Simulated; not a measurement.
**NiTe2: the cell at several levels of theory**

Aim: relax NiTe2 in the CdI2-type structure with PBE-D3(BJ) and r2SCAN+rVV10 and see how far the functionals disagree on the cell. This is a trial cell built on a prototype, not taken from a measured structure, and it needn't be the compound's ground state.

Code: an electronic-structure code. PAW datasets, plane waves, zero pressure. No spin polarisation. The prototype was imposed, so other structures may be more stable.

**What was measured.**

“Topological Type-II Dirac Fermions Approaching the Fermi Level in a Transition Metal Dichalcogenide NiTe2”, 2018, arxiv:1808.07610 reports, for a powder of NiTe2 at 300 K: lattice constant a 3.855 ± 0.0009 Å.

The results are compared with them further down.

## 1. The cell

This is the cell as the run starts from it, not yet at rest; its lengths are not the crystal's.

Space group P-3m1 (No. 164), trigonal; a = 3.955 Å, c = 6.247 Å in the conventional setting, 28.21 Å³ an atom. Near Ni stand 6 Te at 2.79 Å; near Te stand 3 Ni at 2.79 Å.

The structure in full:

```cif
data_structure
_symmetry_space_group_name_H-M 'P 1'
_symmetry_Int_Tables_number 1
_cell_length_a 3.9548
_cell_length_b 3.9548
_cell_length_c 6.2470
_cell_angle_alpha 90.000
_cell_angle_beta 90.000
_cell_angle_gamma 120.000
_cell_volume 84.62
loop_
_atom_site_label
_atom_site_type_symbol
_atom_site_fract_x
_atom_site_fract_y
_atom_site_fract_z
_atom_site_occupancy
Ni1 Ni 0.00000 0.00000 0.00000 1
Te1 Te 0.33333 0.66667 0.25724 1
Te2 Te 0.66667 0.33333 0.74276 1
```

## 2. Relaxing with PBE-D3(BJ)

input.yaml

```yaml
crystal:
  lattice:
    - [3.95484626, 0.0, 0.0]
    - [-1.97742313, 3.4249973292, 0.0]
    - [0.0, 0.0, 6.247008862]
  atoms:
    - { symbol: Ni, position: [0.0, 0.0, 0.0] }
    - { symbol: Te, position: [0.3333333333, 0.6666666667, 0.2572438212] }
    - { symbol: Te, position: [0.6666666667, 0.3333333333, 0.7427561788] }
kpoints:
  mp_grid: { grid: [6, 6, 4] }
hamiltonian:
  xc: pbe
  dispersion: d3bj
scf:
  occupations: { method: fermi_dirac, width: 0.02 }
relax:
  f_tol: 0.005
  cell: {}
```

Run with:

```bash
> dft run input.yaml --threads 2 --pin off --max-ram 2211MiB --backend cpu --events-out ev --progress --plain --runs-dir out
```

Standard output:

```text
Warning: RAYON_NUM_THREADS=2 ignored (pool sized by the plan → 2); use --threads N
Engine: dft, aarch64-unknown-linux-gnu
Pseudopotentials: kind: paw
Pseudopotential: Ni, paw, valence charge 18, recommended cutoff 420 eV (normal), Ni.paw
Pseudopotential: Te, paw, valence charge 16, recommended cutoff 420 eV (normal), Te.paw
Functional definition: PBE
  parameter kappa = 0.804
  parameter beta = 0.06672455060314922
  exchange = pbe_x(kappa = kappa, mu = beta*pi^2/3)
  correlation = pbe_c(beta = beta)
Crystal: 3 atoms, lattice volume = 84.618 Å³
Basis set: ecut = 420 eV, 1677 PW (Γ), exchange–correlation on 54×54×90 points (8 copies of the dense FFT grid, shifted against one another)
Bands: 30, of which v1, the nominal top of the filled ones, is band 25 counted from 1 (24 counted from 0)
Symmetry: 12 space group operations
Space group: P-3m1 (ITA 164), of the structure as read, at distance tolerance 4.4e-5 Å
k-points: 24 of 144
Non-local potential: Ni, projectors of the file, l = 0: 3, l = 1: 2, l = 2: 3, l = 3: 1
Non-local potential: Te, projectors of the file, l = 0: 2, l = 1: 2, l = 2: 2, l = 3: 2
PAW form: soft (Blöchl's): semilocal exchange-correlation on the pseudo side does not see the compensation charge
PAW one-centre angular grid: Ni, 590 points (default); XC on 64 Gauss nodes
PAW one-centre angular grid: Te, 590 points (default); XC on 64 Gauss nodes
Initial density: superposition of atomic densities (neutral atoms: chi_scale 0, normalization atom), corrected by the library's trained network
Initial wavefunctions: pseudopotential atomic-orbital guess
Functional: x = pbe(κ = 0.804, μ = 0.2195149727645171), c = pbe(β = 0.06672455060314922)
SCF iter   1: F=—  HF=-19800.709855 eV  |F-HF|=—  |Δ(HF+E_count)|=         —  Δρ=4.41e-3  dr2=2.02e-2  ethr=1.77e-3  ⟨swp⟩=6.9  Hψ=3147  notcnv=0
preconditioner: auto → LDOS  [insulator: Δε(μ)=0.051 eV  Ē_g=7.186 eV  σ=0.020 eV  W_gap=0.54  n_scr=22 (ndim 8)  ℏωp=18.9 eV  f_vac=0.023  D(μ)=4.23/eV (n_scr^D=34)  ε∞_Penn≈7.9  β→1.0]
SCF iter   2: F=—  HF=-19800.708753 eV  |F-HF|=—  |Δ(HF+E_count)|=   1.10e-3  Δρ=2.49e-3  dr2=2.46e-3  ethr=4.05e-5  ⟨swp⟩=2.7  Hψ=1331  notcnv=0  defer=9
SCF iter   3: F=—  HF=-19800.708700 eV  |F-HF|=—  |Δ(HF+E_count)|=   5.34e-5  Δρ=1.61e-3  dr2=1.29e-3  ethr=4.92e-6  ⟨swp⟩=2.0  Hψ=1420  notcnv=0  defer=9
SCF iter   4: F=—  HF=-19800.708465 eV  |F-HF|=—  |Δ(HF+E_count)|=   2.35e-4  Δρ=7.46e-4  dr2=3.86e-4  ethr=2.59e-6  ⟨swp⟩=2.2  Hψ=1318  notcnv=0  defer=9
SCF iter   5: F=—  HF=-19800.708452 eV  |F-HF|=—  |Δ(HF+E_count)|=   1.24e-5  Δρ=1.72e-4  dr2=2.46e-5  ethr=7.72e-7  ⟨swp⟩=1.0  Hψ=711  notcnv=0  defer=9
SCF iter   6: F=—  HF=-19800.708457 eV  |F-HF|=—  |Δ(HF+E_count)|=   4.74e-6  Δρ=5.00e-5  dr2=2.12e-6  ethr=4.92e-8  ⟨swp⟩=1.0  Hψ=711  notcnv=0  defer=9
SCF iter   7: F=—  HF=-19800.708457 eV  |F-HF|=—  |Δ(HF+E_count)|=   9.22e-8  Δρ=1.47e-5  dr2=1.66e-7  ethr=4.23e-9  ⟨swp⟩=2.0  Hψ=801  notcnv=0  defer=9
SCF iter   8: F=—  HF=-19800.708457 eV  |F-HF|=—  |Δ(HF+E_count)|=   4.91e-8  Δρ=1.28e-5  dr2=1.23e-7  ethr=2.00e-10  ⟨swp⟩=4.9  Hψ=2405  notcnv=0
SCF iter   9: F=-19800.708457 eV  HF=-19800.708457 eV  |F-HF|=1.63e-9  |Δ(HF+E_count)|=   4.19e-9  Δρ=1.68e-6  dr2=2.10e-9  ethr=2.00e-10  ⟨swp⟩=3.9  Hψ=2100  notcnv=0
WARN: dispersion: an atom stands within reach of a switch of its C6 between two reference coordination numbers of its element: through that C6 alone, e_disp changes by 0.025 eV or more while the distances to its neighbours run over a stretch of 0.05 Å that contains this geometry (sites counted from 0 in the run's list of atoms or, in a supercell that it derives, in that cell's: here a list of 3) — site 0 (Ni): coordination number 4.398 (about 4.03 to 4.77 with every neighbour 0.05 Å farther or nearer), switch near 4.043 between the references 6.292 (weight 0.98) and 1.794 (weight 0.00), e_disp changing by some 0.04 eV. This is how the published method behaves, and the energy and the forces stay consistent. Where you compare this geometry's total energy with another's, compare their components.e_disp too, and, where the geometries are yours to choose, keep both on one side of the switch, which a site's coordination number tells: a relaxation that ends in reach of it can search the other side under relax.adjacent_minimum: search, except where no move that the cell, the constraints and the symmetry allow carries the atom there
SCF 1 converged in 9 iterations: F = -19800.708457 eV  dr2 = 2.10e-9
relax step   1: F+E_penalty+E_count = -19800.70845736 eV  Δ(F+E_penalty+E_count) = +0.000e0 eV  max|allowed force component| = 1.386e0 eV/Å  Δτ_max = 0.0000 Å  P = -11.663 GPa  Ω = 84.618 Å³  (9 SCF iters, dr2 threshold 1.00e-7 eV, accepted)
Crystal: 3 atoms, lattice volume = 75.712 Å³
Basis set: ecut = 420 eV, 1459 PW (Γ), exchange–correlation on 54×54×90 points (8 copies of the dense FFT grid, shifted against one another)
Initial density: handed on by an earlier stage of this run
Initial wavefunctions: those handed on with the density
iter 1 solved again at ethr=1.26e-3 eV; its pass at ethr=3.10e-3 eV (dr2=6.28e-1 eV) is discarded
SCF iter   1: F=—  HF=-19801.556561 eV  |F-HF|=—  |Δ(HF+E_count)|=         —  Δρ=2.33e-2  dr2=6.17e-1  ethr=1.26e-3  ⟨swp⟩=1.0  Hψ=3865  notcnv=0
preconditioner: auto → LDOS  [insulator: Δε(μ)=0.049 eV  Ē_g=7.986 eV  σ=0.020 eV  W_gap=0.51  n_scr=22 (ndim 8)  ℏωp=20.0 eV  f_vac=0.025  D(μ)=2.22/eV (n_scr^D=22)  ε∞_Penn≈7.3  β→1.0]
SCF iter   2: F=—  HF=-19801.486315 eV  |F-HF|=—  |Δ(HF+E_count)|=   7.02e-2  Δρ=7.19e-3  dr2=2.09e-2  ethr=1.23e-3  ⟨swp⟩=2.2  Hψ=851  notcnv=0
SCF iter   3: F=—  HF=-19801.490458 eV  |F-HF|=—  |Δ(HF+E_count)|=   4.14e-3  Δρ=1.00e-3  dr2=1.99e-3  ethr=4.18e-5  ⟨swp⟩=2.7  Hψ=1213  notcnv=0  defer=11
SCF iter   4: F=—  HF=-19801.490464 eV  |F-HF|=—  |Δ(HF+E_count)|=   5.33e-6  Δρ=2.72e-3  dr2=3.78e-3  ethr=3.98e-6  ⟨swp⟩=2.0  Hψ=1417  notcnv=0  defer=11
SCF iter   5: F=—  HF=-19801.490077 eV  |F-HF|=—  |Δ(HF+E_count)|=   3.87e-4  Δρ=2.83e-4  dr2=4.21e-5  ethr=3.98e-6  ⟨swp⟩=2.0  Hψ=970  notcnv=0  defer=11
SCF iter   6: F=—  HF=-19801.490080 eV  |F-HF|=—  |Δ(HF+E_count)|=   3.24e-6  Δρ=5.45e-5  dr2=2.50e-6  ethr=8.42e-8  ⟨swp⟩=2.0  Hψ=912  notcnv=0  defer=11
SCF iter   7: F=—  HF=-19801.490080 eV  |F-HF|=—  |Δ(HF+E_count)|=   1.76e-7  Δρ=8.72e-5  dr2=4.93e-6  ethr=6.00e-10  ⟨swp⟩=5.8  Hψ=3185  notcnv=0
SCF iter   8: F=-19801.490079 eV  HF=-19801.490080 eV  |F-HF|=6.00e-8  |Δ(HF+E_count)|=   4.21e-7  Δρ=1.09e-5  dr2=6.73e-8  ethr=6.00e-10  ⟨swp⟩=3.3  Hψ=3211  notcnv=0
SCF 2 converged in 8 iterations: F = -19801.490079 eV  dr2 = 6.73e-8
relax step   2: F+E_penalty+E_count = -19801.49007945 eV  Δ(F+E_penalty+E_count) = -7.816e-1 eV  max|allowed force component| = 4.685e-1 eV/Å  Δτ_max = 0.1285 Å  P = -5.528 GPa  Ω = 75.712 Å³  energy of the carried Pulay correction = +1.608e-3 eV  (8 SCF iters, dr2 threshold 3.00e-7 eV, accepted)
Crystal: 3 atoms, lattice volume = 69.711 Å³
Basis set: ecut = 420 eV, 1375 PW (Γ), exchange–correlation on 54×54×90 points (8 copies of the dense FFT grid, shifted against one another)
iter 1 solved again at ethr=8.42e-4 eV; its pass at ethr=3.10e-3 eV (dr2=4.21e-1 eV) is discarded
SCF iter   1: F=—  HF=-19801.692730 eV  |F-HF|=—  |Δ(HF+E_count)|=         —  Δρ=2.28e-2  dr2=4.27e-1  ethr=8.42e-4  ⟨swp⟩=1.4  Hψ=4295  notcnv=0
preconditioner: auto → LDOS  [insulator: Δε(μ)=0.096 eV  Ē_g=8.391 eV  σ=0.020 eV  W_gap=0.58  n_scr=22 (ndim 8)  ℏωp=20.9 eV  f_vac=0.021  D(μ)=1.11/eV (n_scr^D=2)  ε∞_Penn≈7.2  β→1.0]
SCF iter   2: F=—  HF=-19801.672930 eV  |F-HF|=—  |Δ(HF+E_count)|=   1.98e-2  Δρ=2.45e-2  dr2=3.29e-1  ethr=8.42e-4  ⟨swp⟩=3.1  Hψ=1079  notcnv=0
SCF iter   3: F=—  HF=-19801.650874 eV  |F-HF|=—  |Δ(HF+E_count)|=   2.21e-2  Δρ=4.89e-3  dr2=1.09e-2  ethr=6.58e-4  ⟨swp⟩=3.0  Hψ=1080  notcnv=0  defer=13
SCF iter   4: F=—  HF=-19801.649328 eV  |F-HF|=—  |Δ(HF+E_count)|=   1.55e-3  Δρ=2.08e-3  dr2=1.93e-3  ethr=2.18e-5  ⟨swp⟩=3.0  Hψ=1435  notcnv=0  defer=13
SCF iter   5: F=—  HF=-19801.649140 eV  |F-HF|=—  |Δ(HF+E_count)|=   1.88e-4  Δρ=7.77e-4  dr2=2.59e-4  ethr=3.85e-6  ⟨swp⟩=2.0  Hψ=862  notcnv=0  defer=13
SCF iter   6: F=—  HF=-19801.649125 eV  |F-HF|=—  |Δ(HF+E_count)|=   1.51e-5  Δρ=3.12e-4  dr2=5.13e-5  ethr=5.18e-7  ⟨swp⟩=2.0  Hψ=1331  notcnv=0  defer=13
SCF iter   7: F=—  HF=-19801.649126 eV  |F-HF|=—  |Δ(HF+E_count)|=   8.86e-7  Δρ=2.24e-4  dr2=3.31e-5  ethr=1.03e-7  ⟨swp⟩=1.4  Hψ=717  notcnv=0  defer=13
SCF iter   8: F=—  HF=-19801.649123 eV  |F-HF|=—  |Δ(HF+E_count)|=   2.88e-6  Δρ=3.91e-5  dr2=1.03e-6  ethr=6.62e-8  ⟨swp⟩=1.2  Hψ=732  notcnv=0  defer=13
SCF iter   9: F=-19801.649123 eV  HF=-19801.649123 eV  |F-HF|=1.03e-7  |Δ(HF+E_count)|=   1.72e-7  Δρ=9.82e-6  dr2=7.50e-8  ethr=6.00e-10  ⟨swp⟩=5.2  Hψ=3182  notcnv=0
SCF 3 converged in 9 iterations: F = -19801.649123 eV  dr2 = 7.50e-8
relax step   3: F+E_penalty+E_count = -19801.64912274 eV  Δ(F+E_penalty+E_count) = -1.590e-1 eV  max|allowed force component| = 4.647e-1 eV/Å  Δτ_max = 0.0148 Å  P = -0.145 GPa  Ω = 69.711 Å³  energy of the carried Pulay correction = +2.796e-3 eV  (9 SCF iters, dr2 threshold 3.00e-7 eV, accepted)
[... from here on, the SCF cycles and remarks between the steps are left out ...]
relax step   4: F+E_penalty+E_count = -19801.74869317 eV  Δ(F+E_penalty+E_count) = -9.957e-2 eV  max|allowed force component| = 2.060e-3 eV/Å  Δτ_max = 0.1153 Å  P = +0.903 GPa  Ω = 65.459 Å³  energy of the carried Pulay correction = +3.696e-3 eV  (8 SCF iters, dr2 threshold 3.00e-7 eV, accepted)
relax step   5: F+E_penalty+E_count = -19801.77783875 eV  Δ(F+E_penalty+E_count) = -2.915e-2 eV  max|allowed force component| = 6.457e-2 eV/Å  Δτ_max = 0.0257 Å  P = +0.933 GPa  Ω = 64.598 Å³  energy of the carried Pulay correction = +3.885e-3 eV  (7 SCF iters, dr2 threshold 3.00e-7 eV, accepted)
relax step   6: F+E_penalty+E_count = -19801.78072146 eV  Δ(F+E_penalty+E_count) = -2.883e-3 eV  max|allowed force component| = 4.549e-4 eV/Å  Δτ_max = 0.0169 Å  P = -0.520 GPa  Ω = 65.863 Å³  energy of the carried Pulay correction = +3.608e-3 eV  (7 SCF iters, dr2 threshold 3.00e-7 eV, accepted)
relax step   7: F+E_penalty+E_count = -19801.78167568 eV  Δ(F+E_penalty+E_count) = -9.542e-4 eV  max|allowed force component| = 1.911e-3 eV/Å  Δτ_max = 0.0043 Å  P = +0.042 GPa  Ω = 65.388 Å³  energy of the carried Pulay correction = +3.711e-3 eV  (6 SCF iters, dr2 threshold 3.00e-7 eV, accepted)
relax step   8: F+E_penalty+E_count = -19801.78167159 eV  Δ(F+E_penalty+E_count) = +4.093e-6 eV  max|allowed force component| = 2.430e-4 eV/Å  Δτ_max = 0.0010 Å  P = -0.011 GPa  Ω = 65.452 Å³  energy of the carried Pulay correction = +3.698e-3 eV  (6 SCF iters, dr2 threshold 1.25e-8 eV, accepted)
relax step   9: F+E_penalty+E_count = -19801.77848075 eV  Δ(F+E_penalty+E_count) = +3.191e-3 eV  max|allowed force component| = 7.832e-4 eV/Å  Δτ_max = 0.0000 Å  P = -0.018 GPa  Ω = 65.452 Å³  stress off target by 5.48e-2 GPa  SCF on the basis re-selected at this cell (its energy is not comparable with the rows above)  (7 SCF iters)
relax step  10: F+E_penalty+E_count = -19801.77849403 eV  Δ(F+E_penalty+E_count) = -1.329e-5 eV  max|allowed force component| = 1.792e-3 eV/Å  Δτ_max = 0.0002 Å  P = +0.011 GPa  Ω = 65.421 Å³  energy of the carried Pulay correction = +7.203e-6 eV  (6 SCF iters, dr2 threshold 7.50e-9 eV, accepted)
iter 1 solved again at ethr=8.80e-8 eV; its pass at ethr=3.10e-3 eV (dr2=4.40e-5 eV) is discarded
SCF iter   1: F=—  HF=-19801.778499 eV  |F-HF|=—  |Δ(HF+E_count)|=         —  Δρ=1.60e-6  dr2=4.80e-10  ethr=8.80e-8  ⟨swp⟩=3.9  Hψ=5135  notcnv=0
eigensolver tolerance schedule: the retry pair's looser diagonalisation over-reported the residual by 91727.80 of it (diagonalisation noise at an unbounded share of the residual, at the tolerance the schedule requests for it); recorded, not acted on — ethr = c·dr2/N_el stays at c = 1.0e-1
preconditioner: auto → Resta (q_TF=auto, 2.609 Å⁻¹)  ε∞=7.6  [insulator: Δε(μ)=0.139 eV  Ē_g=8.369 eV  σ=0.020 eV  W_gap=0.68  n_scr=22 (ndim 8)  ℏωp=21.5 eV  f_vac=0.008  D(μ)=1.99/eV (n_scr^D=20)  ε∞_Penn≈7.6]
SCF iter   2: F=—  HF=-19801.778489 eV  |F-HF|=—  |Δ(HF+E_count)|=   9.24e-6  Δρ=9.23e-7  dr2=2.25e-10  ethr=1.00e-12  ⟨swp⟩=4.0  Hψ=2065  notcnv=0
SCF iter   3: F=—  HF=-19801.778489 eV  |F-HF|=—  |Δ(HF+E_count)|=  1.38e-10  Δρ=4.48e-7  dr2=5.15e-11  ethr=1.00e-12  ⟨swp⟩=1.0  Hψ=721  notcnv=0
iter 4 did not close the SCF: its close was put off for the readings that it lacked (scf_convergence_deferred on its scf_iter line)
SCF iter   4: F=-19801.778489 eV  HF=-19801.778489 eV  |F-HF|=3.64e-12  |Δ(HF+E_count)|=  9.82e-11  Δρ=1.46e-7  dr2=9.55e-12  ethr=1.00e-12  ⟨swp⟩=1.0  Hψ=720  notcnv=0
iter 5 did not close the SCF: its close was put off for the readings that it lacked (scf_convergence_deferred on its scf_iter line)
SCF iter   5: F=-19801.778489 eV  HF=-19801.778489 eV  |F-HF|=1.46e-11  |Δ(HF+E_count)|=  3.64e-12  Δρ=6.94e-8  dr2=2.05e-12  ethr=1.00e-12  ⟨swp⟩=1.0  Hψ=720  notcnv=0
iter 6 did not close the SCF: its close was put off for the readings that it lacked (scf_convergence_deferred on its scf_iter line)
SCF iter   6: F=-19801.778489 eV  HF=-19801.778489 eV  |F-HF|=7.28e-12  |Δ(HF+E_count)|=    0.00e0  Δρ=1.42e-8  dr2=1.56e-13  ethr=1.00e-12  ⟨swp⟩=1.0  Hψ=720  notcnv=0
iter 7 did not close the SCF: its close was put off for the readings that it lacked (scf_convergence_deferred on its scf_iter line)
SCF iter   7: F=-19801.778489 eV  HF=-19801.778489 eV  |F-HF|=3.64e-12  |Δ(HF+E_count)|=    0.00e0  Δρ=5.54e-9  dr2=1.63e-14  ethr=1.00e-12  ⟨swp⟩=1.0  Hψ=720  notcnv=0
SCF iter   8: F=-19801.778489 eV  HF=-19801.778489 eV  |F-HF|=0.00e0  |Δ(HF+E_count)|=  3.64e-12  Δρ=1.18e-9  dr2=4.10e-16  ethr=1.00e-12  ⟨swp⟩=3.0  Hψ=2363  notcnv=0
SCF 11 converged in 8 iterations: F = -19801.778489 eV  dr2 = 4.10e-16
relax step  11: F+E_penalty+E_count = -19801.77848931 eV  Δ(F+E_penalty+E_count) = +4.729e-6 eV  max|allowed force component| = 1.792e-3 eV/Å  Δτ_max = 0.0000 Å  P = +0.011 GPa  Ω = 65.421 Å³  stress off target by 2.23e-2 GPa  SCF on the basis re-selected at this cell (its energy is not comparable with the rows above)  (8 SCF iters)
basis re-selected at this cell: Δ(F+E_penalty+E_count) = +4.729e-6 eV, ΔP = -0.000 GPa vs the last step (what re-selecting the basis moved, of the pressure what is left beyond the Pulay correction that the steps carried, after the strain that the cell walked since its last selection, with what the two solves' SCF thresholds leave and, on support functions, any second-order correction that the steps lacked; it is no measure of the basis error at this ecutwfc). This SCF's stress stands 2.23e-2 GPa from its target on what of the cell is left free (relax.cell.stress_tol is 5.00e-2 GPa) and its largest allowed force component is 1.79e-3 eV/Å (relax.f_tol is 5.00e-3 eV/Å): within both
SCF converged after 8 iterations
Free energy (F): -19801.778489 eV
Harris-Foulkes:  -19801.778489 eV  (|F-HF|=0.00e0)
Internal energy: -19801.776063 eV  (E = F + TS)
E sigma→0 (E₀):  -19801.777276 eV
Entropy (-TS):   -0.002427 eV (-0.809 meV/atom)
Fermi energy:    13.160749 eV
--- Per-component energies (eV) ---
  E_band       = -781.534631
  E_kinetic    = 647.498443
  E_local      = -6796.392976  (includes V_loc(G=0)·N_el)
  E_nonlocal   = 17.725495
  E_hartree    = 3480.006520
  E_xc         = -334.673384
  E_vxc        = -319.482298  (∫ρ·V_xc dr)
  E_paw        = -10957.610078  (= ΣΔE_a)
  E_vpaw       = -1290.896400  (= ΣTr[D̂ρ^β])
  E_aug_tail   = 0.000067  (compensation charges beyond the density's cutoff)
  E_ewald      = -5856.805031
  E_disp       = -1.525118  (pairwise vdW)
  E_smearing   = -0.002427  (= −TS)
  E_closure    = -0.000000  (closes the sum)
  Σ components = -19801.778489   (vs F -19801.778489, Δ=0.00e0)
--- Forces (eV/Å), atoms counted from 1 ---
  atom   1  Ni     0.00000000    -0.00000000     0.00000000
  atom   2  Te    -0.00000000    -0.00000000     0.00179177
  atom   3  Te     0.00000000     0.00000000    -0.00179177
  max |Σ_I F_I| component: 5.26e-31 eV/Å
--- Stress (GPa, compression-positive) ---
        0.005270      -0.000000       0.000000
        0.000000       0.005270       0.000000
        0.000000       0.000000       0.022301
  P = ⅓ Tr σ = 0.0109 GPa (0.109 kbar)
--- Relaxed structure (9 steps of the walk, 9 accepted, 2 SCFs on fresh bases) ---
  F+E_penalty+E_count = -19801.77848931 eV   max|allowed force component| = 1.792e-3 eV/Å   (the final SCF, on the basis selected at the relaxed cell)
  cell:  # Å, volume = 65.4209 Å³
    - [3.8424735326196773, -5.801183043866665e-34, 2.3132443290184838e-33]
    - [-1.9212367663098386, 3.327679692617974, -2.6541299117231548e-17]
    - [-1.6442828856078308e-33, -4.840988615676866e-17, 5.1163984670426705]
  atoms:
    - { symbol: Ni, position: [1.0285190487572826e-34, 1.2183507932253967e-34, -2.9620122983404767e-18] }
    - { symbol: Te, position: [0.33333333333333337, 0.6666666666666667, 0.2547530153370956] }
    - { symbol: Te, position: [0.6666666666666666, 0.33333333333333337, 0.7452469846629046] }
```

Wall time 32 s (2 threads of Arm Neoverse N1, shared host); peak memory 0.4 GiB.

Step by step:

| step | energy change (meV/atom) | largest force (eV/Å) | pressure (GPa) | volume (Å³/atom) |
| --- | --- | --- | --- | --- |
| 1 | 0.0 | 1.3865 | -11.66 | 28.206 |
| 2 | -260.5 | 0.4685 | -5.53 | 25.237 |
| 3 | -313.6 | 0.4647 | -0.14 | 23.237 |
| 4 | -346.7 | 0.0021 | 0.90 | 21.820 |
| 5 | -356.5 | 0.0646 | 0.93 | 21.533 |
| 6 | -357.4 | 0.0005 | -0.52 | 21.954 |
| 7 | -357.7 | 0.0019 | 0.04 | 21.796 |
| 8 | -357.7 | 0.0002 | -0.01 | 21.817 |
| 9 | -356.7 | 0.0008 | -0.02 | 21.817 |
| 10 | -356.7 | 0.0018 | 0.01 | 21.807 |
| 11 | -356.7 | 0.0018 | 0.01 | 21.807 |

Step 9 solves the same cell on a plane-wave basis chosen anew, so the energy can jump there without a move.

The table lists every geometry solved, with passes on a fresh basis, whose energies don't compare exactly with the rows above.

```
                       before   after    change
                a (Å)   3.955   3.842   -2.84 %
                c (Å)   6.247   5.116  -18.10 %
     volume (Å³/atom)  28.206  21.807  -22.69 %
shortest distance (Å)   2.792   2.573   -7.85 %
          space group   P-3m1   P-3m1      same
```

(Part 1 of 2 ends here.)
